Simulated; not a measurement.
# Ta2O5: a ladder of calculations

Cell of run 1: a Materials Project structure (computed, not necessarily an observed phase).

Space group Cm (No. 8); a = 12.6606, b = 6.9987, c = 7.1618 Å, β = 121.89°.

```
site  Wyckoff  site symmetry       x       y       z
 Ta1       4b              1  0.5142  0.7361  0.9848
 Ta2       2a              m  0.7882  0.0000  0.0252
 Ta4       2a              m  0.7406  0.0000  0.4723
 Ta5       2a              m  0.3082  0.0000  0.5718
 Ta6       2a              m  0.2440  0.0000  0.9785
  O7       2a              m  0.9620  0.0000  0.0796
  O8       2a              m  0.8324  0.0000  0.3215
  O9       4b              1  0.3627  0.7309  0.6499
 O10       4b              1  0.6634  0.7917  0.9648
 O11       4b              1  0.3644  0.7993  0.0305
 O12       2a              m  0.7143  0.0000  0.7063
 O13       4b              1  0.6236  0.8049  0.2885
 O14       2a              m  0.4722  0.0000  0.8634
 O15       2a              m  0.2792  0.0000  0.2851
 O20       2a              m  0.1931  0.0000  0.6584
 O21       2a              m  0.0594  0.0000  0.8802
```

One atom of each set is listed; the run and its k-mesh use a cell of 21 atoms with edges of 7.23, 7.23, 7.16 Å.

All runs are DFT with the program (plane waves and PAW, scalar-relativistic unless spin–orbit coupling is named, Γ-centred meshes, Fermi–Dirac smearing where given) in this cell.

Run 1: PBE, gradients read without the response of the cores, atoms as given; 420 eV, 4×4×4 k-points, smearing 0.02 eV.
Run 2: r2SCAN, gradients read without the response of the cores, atoms as given; 500 eV, 4×4×4 k-points, smearing 0.02 eV.
Run 3: PBE with spin–orbit coupling, gradients read without the response of the cores, atoms as given; 420 eV, 4×4×4 k-points, smearing 0.02 eV.
Run 4: LDA, gradients read without the response of the cores, atoms as given; 420 eV, 4×4×4 k-points, smearing 0.02 eV; the PAW files are those made for PBE.

| run | Ta1 V_zz (η) | Ta2 V_zz (η) | Ta4 V_zz (η) | Ta5 V_zz (η) | Ta6 V_zz (η) |
| --- | --- | --- | --- | --- | --- |
| 1 | 12.94 (0.81) | -41.2 (0.74) | -33.7 (0.27) | 37.7 (0.71) | -16.92 (0.60) |
| 2 | ? | ? | ? | ? | ? |
| 3 | 13.04 (0.81) | -41.6 (0.73) | -34.2 (0.27) | 38.1 (0.71) | -17.15 (0.57) |
| 4 | 13.15 (0.80) | -42.0 (0.74) | -34.4 (0.26) | 37.9 (0.73) | -16.92 (0.64) |

V_zz in 10²¹ V/m²; 5 of the 16 sets of like atoms are followed.

(1) Estimate the row of run 2.

## Answers

(1) Ta1: 13.00 (0.83); Ta2: -41.3 (0.75); Ta4: -33.4 (0.28); Ta5: 37.8 (0.70); Ta6: -17.07 (0.63). It lies nearest to run 1, from whose tensors on these sites it differs by 0.46 at most (largest principal value of the difference, on Ta6). Taken one at a time, the functional (between the two that differ most) moves the tensors on these sites by up to 1.00 (largest principal value of the change, on Ta5), spin–orbit coupling by 0.53 (Ta5).

In run 4 the atoms aren't at the calculated equilibrium (largest force 0.42 eV/Å). The cell isn't the equilibrium one in run 4 (calculated pressure -7 GPa), and the entry's cell may itself be off.

Run times: 4 timed runs behind this (inputs of 21 atoms) took 80 s to 12 min of wall time each, on one thread of Intel Xeon Platinum 8259CL (Skylake/Cascade Lake). Launch command: `dft run input.yaml --threads 1 --pin off --max-ram 3072MiB --backend cpu --events-out ev --progress --plain --runs-dir out`. The hosts were shared, so the times are rough. The program was a development build.
